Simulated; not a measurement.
A (001) slab of Sc2Al (P6_3/mmc (No. 194)), 8 planes, outer planes Sc (top) and ScAl (bottom), with 12 atoms (Sc8Al4) in a surface cell of A = 20.782 Å², as cut from the bulk:

```yaml
crystal:
  lattice:
    - [4.89866, 0.00000, 0.00000]
    - [-2.44933, 4.24236, 0.00000]
    - [0.00000, 0.00000, 25.77958]
  atoms:
    - { symbol: Sc, position: [0.66667, 0.33333, 0.29093] }
    - { symbol: Al, position: [0.33333, 0.66667, 0.29093] }
    - { symbol: Sc, position: [0.00000, 0.00000, 0.35066] }
    - { symbol: Sc, position: [0.33333, 0.66667, 0.41040] }
    - { symbol: Al, position: [0.66667, 0.33333, 0.41040] }
    - { symbol: Sc, position: [0.00000, 0.00000, 0.47013] }
    - { symbol: Sc, position: [0.66667, 0.33333, 0.52987] }
    - { symbol: Al, position: [0.33333, 0.66667, 0.52987] }
    - { symbol: Sc, position: [0.00000, 0.00000, 0.58960] }
    - { symbol: Sc, position: [0.33333, 0.66667, 0.64934] }
    - { symbol: Al, position: [0.66667, 0.33333, 0.64934] }
    - { symbol: Sc, position: [0.00000, 0.00000, 0.70907] }
```

All numbers below come from DFT PBE, scalar-relativistic, plane waves, PAW. Settings: cutoff 420 eV, Γ-centred mesh 9×9×1 on the computed 12-atom cell, Gaussian smearing of 0.10 eV; no spin polarisation. The cell repeats along c with a dipole correction in the vacuum.

Against the same 12 atoms in the bulk, the slab as cut lies 3.900 eV higher and the relaxed slab 3.703 eV higher.

(1) Work out the surface energy before and after relaxation.

(2) What is the ideal work of this cut, per area?

## Answers

(1) The slab has two faces, so γ = (E_slab − N·E_bulk)/(2A), the mean of both. As cut: 3.900/(2 × 20.782) = 0.0938 eV/Å², and 1 eV/Å² = 16.02 J/m², so γ = 1.50 J/m². Relaxed: 3.703/(2 × 20.782) = 0.0891 eV/Å² = 1.43 J/m². Relaxation recovers 5 % of the cost of cutting.

(2) Griffith's ideal work is 2γ: 3.01 J/m² if the new faces stay rigid, 2.85 J/m² if they relax. One thickness was run, 8 planes, so γ can still shift with it.

Wall times, where recorded: PBE single point (2 runs, 6 to 12 atoms), 28 to 50 s each; PBE cell relaxation (6 atoms), 40 s; PBE relaxation (12 atoms), 5.3 min. They ran on one thread of various Arm Neoverse and Intel Xeon processors. Launch command: `dft run input.yaml --threads 1 --pin off --max-ram 2560MiB --backend cpu --events-out ev --progress --plain --runs-dir out`. Each time covers all that its run computed. The hosts were shared with other jobs. The program was a development build.
